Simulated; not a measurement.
TlI: what symmetry allows forces and stress to be

```yaml
crystal:
  lattice:
    - [2.38184, -6.75180, -0.12920]
    - [2.38184, 6.75180, 0.12920]
    - [0.00000, 0.10502, 5.50363]
  atoms:
    - { symbol: Tl, position: [0.62135, 0.37865, 0.20446] }
    - { symbol: Tl, position: [0.38588, 0.61412, 0.75667] }
    - { symbol: I, position: [0.84466, 0.15534, 0.25186] }
    - { symbol: I, position: [0.14811, 0.85189, 0.78700] }
```

All numbers below come from an electronic-structure code, DFT PBE, scalar-relativistic, plane waves, PAW.

Settings: cutoff 420 eV, Γ-centred mesh 6×6×6 on the computed 4-atom cell, Gaussian smearing of 0.02 eV; no spin polarisation.

This distorted cell has space group Cm, with 2 operations.

Without a calculation: in which directions can each atom feel a force?

A force must be left unchanged by every operation that keeps its atom in place, so it lies in the space that those operations leave fixed. Atoms that the group maps onto each other feel forces of one size.
| atom | site symmetry | operations at the site | equivalent to atom | allowed force (Cartesian) |
| --- | --- | --- | --- | --- |
| Tl1 | m | 2 | 1 | in the plane normal to (1.00, 0.00, 0.00) |
| Tl2 | m | 2 | 2 | in the plane normal to (1.00, 0.00, 0.00) |
| I3 | m | 2 | 3 | in the plane normal to (1.00, 0.00, 0.00) |
| I4 | m | 2 | 4 | in the plane normal to (1.00, 0.00, 0.00) |

That leaves 8 independent force components of 12, tied by 2 conditions that the forces sum to zero, so 6 remain. A relaxation in this cell that keeps the symmetry moves the atoms in these directions alone.

And the stress tensor?

It must be invariant under the point group, which leaves 4 independent components: xz, xy vanish.

Do the computed values obey this?

Yes. Forces (eV/Å):
```
Tl1  0.000  0.576  0.168
Tl2  0.000 -0.087 -0.042
I3   0.000 -0.756  0.138
I4   0.000  0.267 -0.263
```

Stress (GPa, compression positive, xx yy zz yz xz xy): 0.14 1.92 -0.38 -0.29 0.00 0.00. The program imposes the same operations on density, forces and stress, so this confirms the analysis and is no independent test of the calculation.

Spin–orbit coupling is left out, which can shift energies with elements as heavy as these.

Cost: the PBE single point behind this (4 atoms in its input) needed 28 s (wall time) on one thread (processor not recorded). The program was a development build.
